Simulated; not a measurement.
## How far is PAW off for ZnAg?

```
Zn Ag
1.0
     3.14234    0.00000    0.00000
     0.00000    3.14234    0.00000
     0.00000    0.00000    3.14234
Zn Ag
1 1
Direct
  0.50000 0.50000 0.50000
  0.00000 0.00000 0.00000
```

Atom numbers follow the list: Zn1, Ag2.

Structure from Materials Project entry mp-1912 (possibly hypothetical), not relaxed further.

All numbers are computed: DFT, r2SCAN, PAW with the program's default frozen-core files, scalar-relativistic; DFT, r2SCAN, all-electron PAW with datasets made for the crystal, scalar-relativistic; DFT, r2SCAN, all-electron LAPW, scalar-relativistic.

For PAW: a Γ-centred 12×12×12 k mesh, Fermi–Dirac smearing of 0.05 eV, cutoff 500 eV, no spin polarisation; the PAW files were made with PBE, and the program remakes their frozen cores for this functional. The crystal-made all-electron datasets (AE datasets) take a cutoff of 260 eV at this cell. LAPW targets a basis error of 0.25 meV/atom. The runs share mesh, smearing and spin set-up. Plane-wave (PAW) pressures include the program's estimate of the Pulay term.

Stress and pressure are positive in compression.

Levels count from the Fermi level.

```json
{"quantity": "pressure (GPa)", "PAW": "?", "AE datasets": "0.02", "LAPW": "0.01"}
{"quantity": "highest filled level at M (eV)", "PAW": "-1.693", "AE datasets": "-1.694", "LAPW": "-1.694"}
{"quantity": "lowest empty level at M (eV)", "PAW": "1.635", "AE datasets": "1.642", "LAPW": "1.642"}
{"quantity": "highest filled level at R (eV)", "PAW": "-4.194", "AE datasets": "-4.192", "LAPW": "-4.191"}
{"quantity": "lowest empty level at R (eV)", "PAW": "2.113", "AE datasets": "2.123", "LAPW": "2.124"}
{"quantity": "highest filled level at Γ (eV)", "PAW": "-4.587", "AE datasets": "-4.585", "LAPW": "-4.584"}
{"quantity": "lowest empty level at Γ (eV)", "PAW": "5.727", "AE datasets": "5.726", "LAPW": "5.727"}
```

Question: What belongs in the row "pressure (GPa)", column "PAW"?

Answer: -0.05.

Timing: 3 timed runs behind this (inputs of 2 atoms) needed 15 to 23 s of wall time each, on one thread (processor not recorded). The program was a development build.
